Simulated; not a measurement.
Crystal: Ga2AsP.

```
CELL_PARAMETERS angstrom
1.96511 1.13456 6.41726
-1.96511 1.13456 6.41726
0.00000 -2.26911 6.41726
ATOMIC_POSITIONS crystal
As 0.87507 0.87507 0.87507
Ga 0.49751 0.49751 0.49751
Ga 0.00244 0.00244 0.00244
P 0.37498 0.37498 0.37498
```

The cell comes from a database or a generator and needn't be the stable form of this composition.

Base run:

- Program: an electronic-structure code
- Functional: LDA
- Potentials or basis: built-in PAW
- Cutoff: 420 eV (not typed: the program's choice for these potentials)
- k mesh: 8 × 8 × 8
- Occupations: fermi-dirac, width 0.05 eV
- Spin: no spin polarisation

Its results: band gap on the k mesh 0.80 eV, direct.

Problem. The run is repeated on the same cell with these changes: functional from LDA to PBE; occupations from fermi-dirac, width 0.05 eV to fixed. What comes out?

Solution. Band gap on the k mesh 1.00 eV, direct.

Of two timed runs behind this (inputs of 4 atoms), the shorter took 28 s of wall time and the longer 3.6 min, on one thread of Intel Xeon at 2.3 GHz. For example: LDA band structure, 28 s. The hosts were shared, and the program was a development build.
